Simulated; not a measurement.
Crystal: BiSe.

```xyz
2
Lattice="0.0000 2.9950 2.9950 2.9950 0.0000 2.9950 2.9950 2.9950 0.0000" Properties=species:S:1:pos:R:3 pbc="T T T"
Bi    0.0000    0.0000    0.0000
Se    2.9950    2.9950    2.9950
```

Measurements of this composition are mostly on another form, of space group No. 164.

```yaml
Program: an electronic-structure code
Task: relaxation of cell and atoms
Functional: PBE
Dispersion: D4
Potentials_or_basis: built-in PAW
Cutoff: "420 eV (not typed: the program's choice for these potentials)"
k_mesh: 8 × 8 × 8
Occupations: fermi-dirac, width 0.05 eV
Spin: no spin polarisation
```

At the start: volume 26.87 Å³/atom.

**Question.** How do energy, volume and symmetry change on relaxing?

**Answer.** It ends after 5 steps and the volume is 28.12 Å³/atom (+4.7 %); space group Fm-3m (No. 225, to 0.05 Å).

Step by step:
| step | energy change (eV) | largest force (eV/Å) | volume (Å³) |
| --- | --- | --- | --- |
| 1 | 0.0000 | 0.0000 | 53.73 |
| 2 | -0.0064 | 0.0000 | 58.46 |
| 3 | -0.0226 | 0.0000 | 56.39 |
| 4 | -0.0227 | 0.0000 | 56.23 |
| 5 | -0.0231 | 0.0000 | 56.23 |

Final structure:
```yaml
crystal:
  lattice:
    - [0.00000, 3.04077, 3.04077]
    - [3.04077, 0.00000, 3.04077]
    - [3.04077, 3.04077, 0.00000]
  atoms:
    - { symbol: Bi, position: [0.00000, 0.00000, 0.00000] }
    - { symbol: Se, position: [0.50000, 0.50000, 0.50000] }
```

Caveat: the plane-wave basis is chosen anew once the cell has moved, so the energies of steps on either side of that aren't comparable; pairwise dispersion overbinds metals, which lowers pressure and volume.

The PBE+D4 cell relaxation behind this (2 atoms in its input) took 3.7 s (wall time) on 2 threads of Intel Xeon 6975P-C (Granite Rapids), with a peak memory of 0.39 GiB. Launch command: `dft run input.yaml --threads 2 --pin off --max-ram 5632MiB --backend cpu --events-out ev --progress --plain --runs-dir out`. The host was shared, so the time is rough. The program was a development build.
